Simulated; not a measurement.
CuSe2:

```xyz
6
Lattice="5.0252 0.0000 0.0000 0.0000 6.1941 0.0000 0.0000 0.0000 3.7447" Properties=species:S:1:pos:R:3 pbc="T T T"
Se    3.4347    0.7129    1.8723
Se    1.5905    5.4812    1.8723
Se    0.9221    2.3841    0.0000
Se    4.1031    3.8100    0.0000
Cu    2.5126    3.0970    1.8723
Cu    0.0000    0.0000    0.0000
```

* Program: an electronic-structure code
* Task: single point
* Functional: PBE
* Potentials or basis: built-in PAW
* Cutoff: 420 eV (not typed: the program's choice for these potentials)
* k mesh: 6 × 5 × 7
* Occupations: fermi-dirac, width 0.05 eV
* Spin: no spin polarisation

On this cell: pressure 2.5 GPa; largest force 0.360 eV/Å; band gap on the k mesh none (metal or under the smearing width).

The same run follows on a disturbed copy (atoms moved at random, drawn with an rms of 0.05 Å):

```
Se Cu
1.0
     5.02520    0.00000    0.00000
     0.00000    6.19410    0.00000
     0.00000    0.00000    3.74470
Se Cu
4 2
Direct
  0.67369 0.11640 0.49546
  0.31097 0.88796 0.50472
  0.18821 0.38240 0.99792
  0.81434 0.61946 0.99774
  0.50897 0.50294 0.50070
  0.00239 0.00451 0.99876
```

What does the disturbed cell give?

The energy (extrapolated to zero smearing) moves by +3.4 meV/atom; pressure 2.3 GPa; largest force 0.764 eV/Å; band gap on the k mesh none (metal or under the smearing width).

Forces in eV/Å, atoms in the order of the input:
```
Se   0.702  0.301  0.026
Se  -0.406 -0.396 -0.071
Se  -0.093  0.240  0.038
Se   0.082 -0.116  0.020
Cu  -0.153 -0.002 -0.041
Cu  -0.132 -0.027  0.027
```

Stress tensor (GPa, compression positive):
```
 2.64  0.85 -0.06
 0.85  1.99  0.07
-0.06  0.07  2.33
```

Caveats: the run has no spin polarisation.

Timing: of two timed runs behind this (PBE single point; inputs of 6 atoms), the shorter needed 12 s of wall time and the longer 63 s, on 2 threads of Arm Neoverse V1. Launch command: `dft run input.yaml --threads 2 --pin off --max-ram 5120MiB --backend cpu --events-out ev --progress --plain --runs-dir out`. The hosts were shared with other jobs. The program was a development build.
